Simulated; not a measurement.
ThCu₂P₂, single point

ThCu₂P₂ is taken as an experimental structure (space group P-3m1), 5 atoms in the cell. Source: COD entry 8103563; it may be a high-temperature, high-pressure or metastable form.

Theory: DFT, PBE+U, PAW, plane waves, scalar-relativistic.

Input:

```yaml
crystal:
  lattice:
    - [4.02799986, 0.0, 0.0]
    - [-2.01399993, 3.4883502, 0.0]
    - [0.0, 0.0, 6.469]
  atoms:
    - { symbol: P, position: [0.33333333, 0.66666667, 0.2645] }
    - { symbol: P, position: [0.66666667, 0.33333333, 0.7355] }
    - { symbol: Cu, position: [0.33333333, 0.66666667, 0.637], spin: 1.0 }
    - { symbol: Cu, position: [0.66666667, 0.33333333, 0.363], spin: -1.0 }
    - { symbol: Th, position: [0.0, 0.0, 0.0] }
magnetization:
  spin_polarized: true
hamiltonian:
  xc: pbe
  pseudopotentials: { kind: paw }
  hubbard: { sites: [{ species: Cu, l: d, u_eff: 4.5 }] }
basis:
  ecutwfc: 420
kpoints:
  mp_grid: { grid: [6, 6, 4] }
scf:
  occupations: { method: fermi_dirac, width: 0.05 }
  lower_state_search: "off"
output:
  forces: true
  stress: true
  write_density: true
  write_potential: true
  elf: true
  volumetric_format: npy
```

Command:
```sh
dft run input.yaml --threads 2 --pin off --max-ram 5120MiB --backend cpu --events-out ev --progress --plain --runs-dir out
```

Output (shortened):

```
P: projections on atomic orbitals take those of the free atom [Ne] 3s2 3p3, of charge +0.00 (hamiltonian.pseudopotentials.projection_atoms); the dataset's partial waves leave at most 1.0e-7 of an orbital's norm unspanned inside its sphere
Cu: projections on atomic orbitals take those of the free atom [Ne] 3s2 3p6 3d10 4s1, of charge +0.00 (hamiltonian.pseudopotentials.projection_atoms); the dataset's partial waves leave at most 2.0e-6 of an orbital's norm unspanned inside its sphere
Th: projections on atomic orbitals take those of the free atom [Xe 4f14 5d10] 5f0 6s2 6p6 6d2 7s2, of charge +0.00 (hamiltonian.pseudopotentials.projection_atoms); the dataset's partial waves leave at most 9.8e-5 of an orbital's norm unspanned inside its sphere
Pseudopotentials: kind: paw
Pseudopotential: P, paw, valence charge 5, recommended cutoff 420 eV (normal), P.paw
Pseudopotential: Cu, paw, valence charge 19, recommended cutoff 420 eV (normal), Cu.paw
Pseudopotential: Th, paw, valence charge 12, recommended cutoff 420 eV (normal), Th.paw
Functional definition: PBE
Crystal: 5 atoms, lattice volume = 90.896 Å³
Basis set: ecut = 420 eV, 1785 PW (Γ), exchange–correlation on 54×54×90 points (8 copies of the dense FFT grid, shifted against one another)
Bands: 38, of which v1, the nominal top of the filled ones, is band 30 counted from 1 (29 counted from 0)
Symmetry: 6 space group operations
Space group: P3m1 (ITA 156), of the structure as read, at distance tolerance 4.5e-5 Å
Magnetic group: BNS 164.87 (UNI 1317), of the structure as read, at distance tolerance 4.5e-5 Å
k-points: 24 of 144 (time reversal used)
Non-local potential: P, projectors of the file, l = 0: 2, l = 1: 2, l = 2: 2
Non-local potential: Cu, projectors of the file, l = 0: 3, l = 1: 2, l = 2: 3, l = 3: 1
Non-local potential: Th, projectors of the file, l = 0: 3, l = 1: 2, l = 2: 2, l = 3: 3
Initial density: superposition of atomic densities (chi_scale 0.1, normalization cell, long waves kept (reshape's long-wave potential 0.03 eV rms))
Starting moments: Σ|m| = 2 μB on 2 of 5 sites
Starting magnetic order: antiferromagnet; an inversion exchanges its spin sublattices: spin-degenerate at every k-point
Initial wavefunctions: pseudopotential atomic-orbital guess
Functional: x = pbe(κ = 0.804, μ = 0.2195149727645171), c = pbe(β = 0.06672455060314922)
SCF iter   1: F=—  HF=-28015.052605 eV  |F-HF|=—  |Δ(HF+E_count)|=         —  Δρ=3.67e-1 (↑3.67e-1 ↓3.67e-1)  dr2=6.22e2  dr2_m=5.36e0  M=0.000 μB ∫|m|=4.537 μB  β_m=1.00  ethr=3.10e-3  ⟨swp⟩=6.7  Hψ=7455  notcnv=0
preconditioner: auto → Kerker (q_TF=auto, 2.546 Å⁻¹)  [metal: Δε(μ)=0.015 eV  Ē_g=6.715 eV  σ=0.050 eV  W_gap=0.08  n_scr=22 (ndim 8)  ℏωp=25.2 eV  f_vac=0.000  D(μ)=16.17/eV (n_scr^D=286)]
spin=Collinear: Kerker preconditioning applied to the charge; magnetization (m = ρ↑ − ρ↓) channel mixes plain (no charge-response kernel on spin).
SCF iter   2: F=—  HF=-28017.931743 eV  |F-HF|=—  |Δ(HF+E_count)|=    2.88e0  Δρ=2.21e-1 (↑2.21e-1 ↓2.21e-1)  dr2=5.14e1  dr2_m=1.88e1  M=-0.000 μB ∫|m|=0.195 μB  β_m=0.30  ethr=3.10e-3  ⟨swp⟩=6.9  Hψ=6228  notcnv=0  defer=2
preconditioner: auto → Resta (q_TF=auto, 2.546 Å⁻¹)  ε∞=5.2  [insulator: Δε(μ)=0.894 eV  Ē_g=12.323 eV  σ=0.050 eV  W_gap=1.00  n_scr=22 (ndim 8)  ℏωp=25.2 eV  f_vac=0.000  D(μ)=0.00/eV (n_scr^D=0)  ε∞_Penn≈5.2]
spin=Collinear: Resta preconditioning applied to the charge; magnetization (m = ρ↑ − ρ↓) channel mixes plain (no charge-response kernel on spin).
SCF iter   3: F=—  HF=-27999.100386 eV  |F-HF|=—  |Δ(HF+E_count)|=    1.88e1  Δρ=1.21e-1 (↑1.21e-1 ↓1.21e-1)  dr2=1.15e1  dr2_m=8.43e0  M=-0.000 μB ∫|m|=0.235 μB  β_m=0.30  ethr=3.10e-3  ⟨swp⟩=3.5  Hψ=5032  notcnv=0  defer=104
SCF iter   4: F=—  HF=-27997.752857 eV  |F-HF|=—  |Δ(HF+E_count)|=    1.35e0  Δρ=7.20e-2 (↑7.20e-2 ↓7.20e-2)  dr2=2.09e0  dr2_m=3.99e0  M=-0.000 μB ∫|m|=0.252 μB  β_m=0.30  ethr=3.10e-3  ⟨swp⟩=3.5  Hψ=4131  notcnv=0  defer=112
SCF iter   5: F=—  HF=-27998.321777 eV  |F-HF|=—  |Δ(HF+E_count)|=   5.69e-1  Δρ=5.84e-2 (↑5.84e-2 ↓5.84e-2)  dr2=1.85e0  dr2_m=2.21e0  M=0.000 μB ∫|m|=0.154 μB  β_m=0.30  ethr=3.10e-3  ⟨swp⟩=4.4  Hψ=4016  notcnv=0  defer=96
SCF iter   6: F=—  HF=-27998.068271 eV  |F-HF|=—  |Δ(HF+E_count)|=   2.54e-1  Δρ=3.65e-2 (↑3.65e-2 ↓3.65e-2)  dr2=9.93e-2  dr2_m=1.09e0  M=-0.000 μB ∫|m|=0.142 μB  β_m=0.30  ethr=3.09e-3  ⟨swp⟩=3.0  Hψ=3066  notcnv=0  defer=92
Mixer restart at iter 6: flushing history
spin-set hold released at iteration 6 (site moments contracting): the magnetisation degrees of freedom join the quasi-Newton model from the next iteration; the mixer history was flushed
SCF iter   7: F=—  HF=-27998.143217 eV  |F-HF|=—  |Δ(HF+E_count)|=   7.49e-2  Δρ=2.65e-2 (↑2.65e-2 ↓2.65e-2)  dr2=4.19e-2  dr2_m=5.77e-1  M=-0.000 μB ∫|m|=0.109 μB  β_m=0.65  ethr=1.66e-4  ⟨swp⟩=2.8  Hψ=2472  notcnv=0  defer=78
SCF iter   8: F=—  HF=-27998.227258 eV  |F-HF|=—  |Δ(HF+E_count)|=   8.40e-2  Δρ=1.98e-3 (↑1.98e-3 ↓1.98e-3)  dr2=9.21e-3  dr2_m=3.21e-4  M=-0.000 μB ∫|m|=0.015 μB  β_m=0.59  ethr=6.99e-5  ⟨swp⟩=3.2  Hψ=3634  notcnv=0  defer=78
SCF iter   9: F=—  HF=-27998.225844 eV  |F-HF|=—  |Δ(HF+E_count)|=   1.41e-3  Δρ=1.95e-3 (↑1.95e-3 ↓1.95e-3)  dr2=9.57e-3  dr2_m=4.13e-5  M=0.000 μB ∫|m|=0.011 μB  β_m=0.55  ethr=1.54e-5  ⟨swp⟩=2.2  Hψ=3592  notcnv=0  defer=76
SCF iter  10: F=—  HF=-27998.225161 eV  |F-HF|=—  |Δ(HF+E_count)|=   6.83e-4  Δρ=1.02e-3 (↑1.02e-3 ↓1.02e-3)  dr2=2.54e-3  dr2_m=1.58e-5  M=-0.000 μB ∫|m|=0.006 μB  β_m=0.77  ethr=1.54e-5  ⟨swp⟩=1.1  Hψ=1968  notcnv=0  defer=76
SCF iter  11: F=—  HF=-27998.224958 eV  |F-HF|=—  |Δ(HF+E_count)|=   2.03e-4  Δρ=1.56e-4 (↑1.56e-4 ↓1.56e-4)  dr2=1.12e-4  dr2_m=9.84e-7  M=-0.000 μB ∫|m|=0.002 μB  β_m=0.82  ethr=4.24e-6  ⟨swp⟩=2.0  Hψ=2305  notcnv=0  defer=76
SCF iter  12: F=—  HF=-27998.224976 eV  |F-HF|=—  |Δ(HF+E_count)|=   1.73e-5  Δρ=3.95e-5 (↑3.95e-5 ↓3.95e-5)  dr2=1.06e-5  dr2_m=4.32e-8  M=-0.000 μB ∫|m|=0.001 μB  β_m=0.91  ethr=1.87e-7  ⟨swp⟩=2.0  Hψ=2502  notcnv=0  defer=76
SCF iter  13: F=—  HF=-27998.224968 eV  |F-HF|=—  |Δ(HF+E_count)|=   7.37e-6  Δρ=1.22e-5 (↑1.22e-5 ↓1.16e-5)  dr2=1.77e-6  dr2_m=6.88e-9  M=-0.000 μB ∫|m|=0.000 μB  β_m=0.80  ethr=1.76e-8  ⟨swp⟩=2.0  Hψ=2576  notcnv=0  defer=76
SCF iter  14: F=—  HF=-27998.224969 eV  |F-HF|=—  |Δ(HF+E_count)|=   4.96e-7  Δρ=7.79e-6 (↑7.79e-6 ↓7.05e-6)  dr2=2.42e-7  dr2_m=1.66e-9  M=-0.000 μB ∫|m|=0.000 μB  β_m=0.90  ethr=2.95e-9  ⟨swp⟩=2.0  Hψ=2564  notcnv=0  defer=76
SCF iter  15: F=—  HF=-27998.224969 eV  |F-HF|=—  |Δ(HF+E_count)|=   1.46e-7  Δρ=1.27e-5 (↑1.16e-5 ↓1.27e-5)  dr2=3.31e-7  dr2_m=4.09e-10  M=-0.000 μB ∫|m|=0.000 μB  β_m=0.60  ethr=1.67e-10  ⟨swp⟩=17.1  Hψ=14356  notcnv=0
iter 16 did not close the SCF: its close was put off for a magnetic moment that had not settled (scf_convergence_deferred on its scf_iter line)
SCF iter  16: F=-27998.224969 eV  HF=-27998.224969 eV  |F-HF|=1.53e-9  |Δ(HF+E_count)|=   7.88e-8  Δρ=8.76e-7 (↑8.76e-7 ↓8.16e-7)  dr2=1.74e-9  dr2_m=2.14e-10  M=-0.000 μB ∫|m|=0.000 μB  β_m=0.71  ethr=1.67e-10  ⟨swp⟩=6.9  Hψ=11543  notcnv=0
SCF iter  17: F=-27998.224969 eV  HF=-27998.224969 eV  |F-HF|=3.82e-10  |Δ(HF+E_count)|=   2.14e-9  Δρ=3.15e-7 (↑3.15e-7 ↓3.12e-7)  dr2=2.04e-10  dr2_m=3.55e-11  M=-0.000 μB ∫|m|=0.000 μB  ethr=2.90e-12  ⟨swp⟩=5.0  Hψ=9802  notcnv=0
WARN: the starting moments were not kept: the SCF closed with an absolute magnetisation of 1.5e-5 μB, where they sum to 2 μB in size (2 sites). That is at most 0.1 of that sum. Measured as dr2_m measures the in/out step, that magnetisation stands 1.6e-11 eV from none, at or under the dr2_threshold of 1.0e-7 eV: it is no larger than a step whose dr2_m would equal this threshold. The system may hold no moment; this SCF shows only that its start led to no more than that. [...]
SCF 1 converged in 17 iterations: F = -27998.224969 eV  dr2 = 2.04e-10
  greatest PAW one-centre occupation: 1.000 electrons in one spin orbital (limit 2), on the Cu atom at site 3 (counted from 0), in its partial waves of l = 0
SCF converged after 17 iterations
Magnetization: -0.0000 μB (30.0000 up, 30.0000 down)
Absolute magnetization: 0.0000 μB (∫|ρ↑−ρ↓|, with the PAW one-centre terms)
Spin contamination: 0.0000 ħ² per cell (⟨S²⟩ above its minimum at these occupations)
Per-site moments (μB) at R_I (Å): [(1.5919e-6, 0.9940), (-1.5875e-6, 0.9940), (-1.6700e-7, 0.9940), (1.6680e-7, 0.9940), (-1.6576e-9, 1.1909)]
Free energy (F): -27998.224969 eV
Harris-Foulkes:  -27998.224969 eV  (|F-HF|=3.82e-10)
Internal energy: -27998.224489 eV  (E = F + TS)
E sigma→0 (E₀):  -27998.224729 eV
Entropy (-TS):   -0.000480 eV (-0.096 meV/atom)
Fermi energy:    12.843416 eV
--- Per-component energies (eV) ---
  E_band       = -854.562312
  E_kinetic    = 971.006906
  E_local      = -11777.874810  (includes V_loc(G=0)·N_el)
  E_nonlocal   = 1020.407924
  E_hartree    = 5246.659608
  E_xc         = -691.982549
  E_vxc        = -531.531833  (∫ρ·V_xc dr)
  E_hubbard    = 0.919547  (on-site DFT+U / exact-exchange correction)
  E_vhub       = -42.218120  (the Hubbard potential's part of the band-sum identity)
  E_paw        = -16525.383412  (= ΣΔE_a)
  E_vpaw       = -987.672078  (= ΣTr[D̂ρ^β])
  E_aug_tail   = 0.000526  (compensation charges beyond the density's cutoff)
  E_ewald      = -6241.978229
  E_smearing   = -0.000480  (= −TS)
  E_closure    = 0.000000  (closes the sum)
  Σ components = -27998.224969   (vs F -27998.224969, Δ=0.00e0)
--- Forces (eV/Å), atoms counted from 1 ---
  atom   1  P      0.00000000    -0.00000000    -0.11341379
  atom   2  P      0.00000000     0.00000000     0.11341342
  atom   3  Cu     0.00000000    -0.00000000    -0.10595089
  atom   4  Cu    -0.00000000     0.00000000     0.10595027
  atom   5  Th     0.00000000     0.00000000     0.00000048
  max |Σ_I F_I| component: 5.06e-7 eV/Å
--- Stress (GPa, compression-positive) ---
        1.998181       0.000000       0.000000
        0.000000       1.998181       0.000000
        0.000000       0.000000       2.190786
  P = ⅓ Tr σ = 2.0624 GPa (20.624 kbar)
--- Band table (eV; the first three rows and the last of 48) ---
  k-point 0 ↑: bands = ["-98.9931", "-98.9922", "-56.4235", "-56.4183", "-56.3733", "-56.3733", "-56.3689", "-56.3689", "-26.4792", "-4.9337", "-4.2093", "-4.2093", "1.1038", "3.1087", "7.3173", "7.5989", "7.5989", "7.6938", "7.6938", "8.2235", "8.2563", "8.2563", "8.7561", "8.8378", "8.8378", "11.1691", "11.1691", "12.1466", "12.6803", "12.6803", "14.0809", "14.4767", "14.5557", "14.5557", "15.1451", "15.1451", "15.4880", "15.6271"]
  k-point 1 ↑: bands = ["-98.9931", "-98.9922", "-56.4235", "-56.4183", "-56.3732", "-56.3732", "-56.3689", "-56.3689", "-26.4790", "-4.9439", "-4.2091", "-4.2091", "1.3486", "2.7667", "7.1899", "7.5145", "7.5145", "7.7783", "7.7783", "8.3011", "8.3011", "8.6148", "8.7978", "8.7978", "8.8140", "11.2691", "11.2691", "11.6989", "12.4210", "12.4210", "13.9582", "14.4979", "14.5726", "14.5726", "15.1443", "15.1443", "15.4746", "15.9379"]
  k-point 2 ↑: bands = ["-98.9931", "-98.9922", "-56.4235", "-56.4183", "-56.3732", "-56.3732", "-56.3689", "-56.3689", "-26.4789", "-4.9541", "-4.2089", "-4.2089", "1.8526", "2.1720", "7.1283", "7.4649", "7.4649", "7.8321", "7.8321", "8.3454", "8.3454", "8.6776", "8.7543", "8.7543", "9.2058", "11.2242", "11.4197", "11.4197", "12.1348", "12.1348", "13.8990", "14.3957", "14.5542", "14.5542", "15.1576", "15.1576", "15.7028", "15.9379"]
  k-point 23 ↓: bands = ["-98.9929", "-98.9929", "-56.4211", "-56.4211", "-56.3740", "-56.3709", "-56.3709", "-56.3683", "-26.4378", "-4.8640", "-4.8640", "-4.6068", "2.6317", "2.6317", "7.6752", "7.6858", "7.6858", "8.0970", "8.1159", "8.1159", "8.2659", "8.6241", "8.7853", "8.7853", "9.2068", "9.2068", "9.7318", "10.8014", "11.0440", "11.0440", "14.1018", "14.1018", "14.3450", "15.1038", "15.1800", "15.1800", "15.6443", "16.5309"]
```

The log names the space group P3m1, not the crystal's P-3m1, as the starting moments make like atoms unequal.

The program warns that the starting moments weren't kept.

The run took 20 s on 2 threads of Arm Neoverse V2 (shared host), peak memory 0.51 GiB.
